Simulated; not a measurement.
Runs of the program on CoPd. The structure is trigonal, space group R-3m (No. 166). Conventional cell: a = 2.692 Å, b = 2.692 Å, c = 12.882 Å, α = 90.00°, β = 90.00°, γ = 120.00°. Pd (site symmetry -3m) is surrounded by 6 Co at 2.65 Å and 6 Pd at 2.69 Å. Co (site symmetry -3m) is surrounded by 6 Pd at 2.65 Å and 6 Co at 2.69 Å. The cell comes from a database or a generator and needn't be the stable form of this composition.

```csv
task,level,potentials or basis,cutoff (eV),basis error allowed,pressure (GPa),moment (μB),V0 of scaled cells (Å³/atom),B0 (GPa)
band structure,PBEsol,all-electron PAW datasets made for the crystal,280,-,-10.1,2.19,-,-
band structure,PBEsol,"all-electron LAPW, inner shells corrected to Dirac's equation",280,0.001 eV/atom,-10.1,2.19,-,-
band structure,LDA,"all-electron LAPW, scalar-relativistic",280,0.001 eV/atom,(a),2.17,-,-
equation of state,PBEsol,"all-electron LAPW, scalar-relativistic",-,0.0005 eV/atom,-,-,12.77,215
equation of state,PBEsol,"all-electron LAPW, scalar-relativistic",-,0.001 eV/atom,-,-,12.77,215
band structure,PBEsol,"all-electron LAPW, scalar-relativistic",280,0.001 eV/atom,-10.1,2.19,-,-
band structure,PBEsol,"all-electron LAPW, non-relativistic",280,0.001 eV/atom,-3.0,2.14,-,-
```

Alike in all rows: spin collinear, ferromagnetic start; cell as given; k mesh 11 × 11 × 11; smearing fermi-dirac 0.05 eV.

Q: Estimate the missing entries.

A: (a) -16.3.

Caveats: the cell was scaled at fixed shape and fractional positions, which overstates the stiffness of a crystal with free parameters, most of all of layers and chains (some runs); relativity is left out, which matters for the heavier elements (some runs).

Not every run made on this cell is shown here.

Wall time of the runs with 2 atoms in the input: PBEsol band structure (4 runs), 38 to 57 s each; LDA band structure, 53 s; PBEsol equation of state (2 runs), 14 to 23 min each. They ran on 2 threads of various AMD EPYC, Arm Neoverse and Intel Xeon processors. The times give a sense of scale, and aren't a controlled comparison. The hosts were shared with other jobs. The program was a development build.
